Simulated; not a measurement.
The system is LiHF2.

```
F Li H
1.0
     1.46698    0.84696    4.36669
    -1.46698    0.84696    4.36669
     0.00000   -1.69393    4.36669
F Li H
2 1 1
Cartesian
  0.0000 0.0000 7.6858
  0.0000 0.0000 5.4143
  0.0000 0.0000 0.0000
  0.0000 0.0000 6.5500
```

The cell comes from a database or a generator and needn't be the stable form of this composition.

| Quantity | Value |
| --- | --- |
| Program | unnamed code |
| Task | single point |
| Functional | PBE |
| Potentials or basis | built-in PAW |
| Cutoff | 420 eV (not typed: the program's choice for these potentials) |
| k mesh | 11 × 11 × 11 |
| Occupations | fermi-dirac, width 0.05 eV |
| Spin | no spin polarisation |

On this cell: pressure 4.7 GPa; largest force 0.053 eV/Å; band gap on the k mesh 8.46 eV, indirect (least direct gap 8.66 eV).

The same run follows on a disturbed copy (atoms moved at random, drawn with an rms of 0.05 Å):

```
F Li H
1.0
     1.46698    0.84696    4.36669
    -1.46698    0.84696    4.36669
     0.00000   -1.69393    4.36669
F Li H
2 1 1
Cartesian
  -0.0820 -0.0173 7.6935
  -0.0050 0.0110 5.3989
  -0.0021 -0.0092 -0.0204
  0.0321 -0.0186 6.5514
```

What does the disturbed cell give?

The energy moves by +6.2 meV/atom; pressure 3.8 GPa; largest force 0.506 eV/Å; band gap on the k mesh 8.33 eV, indirect (least direct gap 8.50 eV).

Forces on the atoms (eV/Å):
```
F    0.331  0.008 -0.383
F    0.149 -0.074  0.392
Li  -0.113 -0.007  0.108
H   -0.367  0.073 -0.116
```

Stress tensor (GPa, compression positive):
```
 4.58  0.15 -0.78
 0.15  4.63 -0.33
-0.78 -0.33  2.21
```

Caveats: odd divisions of the mesh miss points on the zone boundary, where band edges often lie, so the gap on the mesh can be too wide.

A k mesh can miss the band edges.

Time and hardware: of two timed runs behind this (PBE single point; inputs of 4 atoms), the shorter needed 2.5 s of wall time and the longer 9.7 s, on 2 threads of Arm Neoverse V2. Launch command: `dft run input.yaml --threads 2 --pin off --max-ram 5120MiB --backend cpu --events-out ev --progress --plain --runs-dir out`. The hosts were shared, and the program was a development build.
